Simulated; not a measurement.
**Hg on a Ga site in GaAs**

All numbers are calculated (PBE, no spin polarisation, no spin-orbit coupling; PAW set soft_2, 420 eV, k-mesh 3×3×3), not measured.

The relaxed host crystal (Kohn–Sham gap 0.16 eV on this mesh):

```cif
data_structure
_symmetry_space_group_name_H-M 'P 1'
_symmetry_Int_Tables_number 1
_cell_length_a 4.0630
_cell_length_b 4.0630
_cell_length_c 4.0630
_cell_angle_alpha 60.000
_cell_angle_beta 60.000
_cell_angle_gamma 60.000
_cell_volume 47.43
loop_
_atom_site_label
_atom_site_type_symbol
_atom_site_fract_x
_atom_site_fract_y
_atom_site_fract_z
_atom_site_occupancy
Ga1 Ga 0.00000 0.00000 0.00000 1
As1 As 0.25000 0.25000 0.25000 1
```

Supercell of 32 atoms, rows of the matrix [[1,1,-3],[1,1,1],[1,-3,1]] times the cell vectors; Hg on a Ga site at (0.000, 0.000, 0.000) in fractions of the cell above. Atoms are relaxed at the host's cell.

Problem. How does the lattice relax around the defect?

Solution. Distances from the Hg atom (Å), by shell of the perfect crystal:

```csv
shell,perfect crystal,"relaxed, charge 0"
4 As,2.49,2.60
```

```csv
charge,gap of the cell on the mesh (eV)
0,0.00
```

The host's gap is narrow at this level, and the cell is left with a partly filled band, so the electrons or holes that the defect brings lie in a band of the host and aren't shown to be bound to it.

No formation energy is given, since the neutral cell holds a carrier in a band.

Relaxed cell at charge 0:

```
GaAs Hg_Ga charge 0
1.0
    -5.7460   -5.7460    5.7460
     5.7460    5.7460    5.7460
    -5.7460    5.7460   -5.7460
Hg Ga As
1 15 16
Direct
  0.2500 0.5000 0.2500
  0.5032 0.5000 0.0002
  0.2500 0.7532 0.0002
  0.7500 0.5000 0.7500
  0.4998 0.7498 0.7530
  0.2500 0.0000 0.7500
  0.0002 0.5000 0.5032
  0.7530 0.7498 0.4998
  0.4998 0.0030 0.4998
  0.2500 0.2502 0.5032
  0.0002 0.7532 0.2500
  0.7500 0.0000 0.2500
  0.5032 0.2502 0.2500
  0.9968 0.9970 0.9968
  0.7470 0.2468 0.9968
  0.9968 0.2468 0.7470
  0.9883 0.2383 0.9883
  0.2500 0.2495 0.7524
  0.9995 0.5000 0.7524
  0.5005 0.2529 0.5005
  0.2500 0.5000 0.5117
  0.0029 0.7505 0.5005
  0.7524 0.2495 0.2500
  0.5117 0.5000 0.2500
  0.2500 0.7617 0.2500
  0.9995 0.0024 0.2500
  0.7524 0.5000 0.9995
  0.5005 0.7505 0.0029
  0.2500 0.0024 0.9995
  0.7476 0.7471 0.7476
  0.4971 0.9976 0.7476
  0.7476 0.9976 0.4971
```

Caveats: the run had no spin, so the odd electron couldn't take a moment, and a state with one unpaired electron may lie lower; small supercell, so energies and levels can be off by tenths of an eV; the atoms kept the symmetry of the start, so a distorted state could lie lower.

Wall time of the runs, where recorded: PBE cell relaxation (2 atoms), 2.5 s; PBE single point (32 atoms), 25 s; PBE relaxation (32 atoms), 78 s. They ran on 8 threads of Arm Neoverse V1. Launch command: `dft run input.yaml --threads 8 --pin off --max-ram 16384MiB --backend cpu --events-out ev --progress --plain --runs-dir out`. Each time covers all that its run computed. The machines were shared with other jobs. The program was a development build.
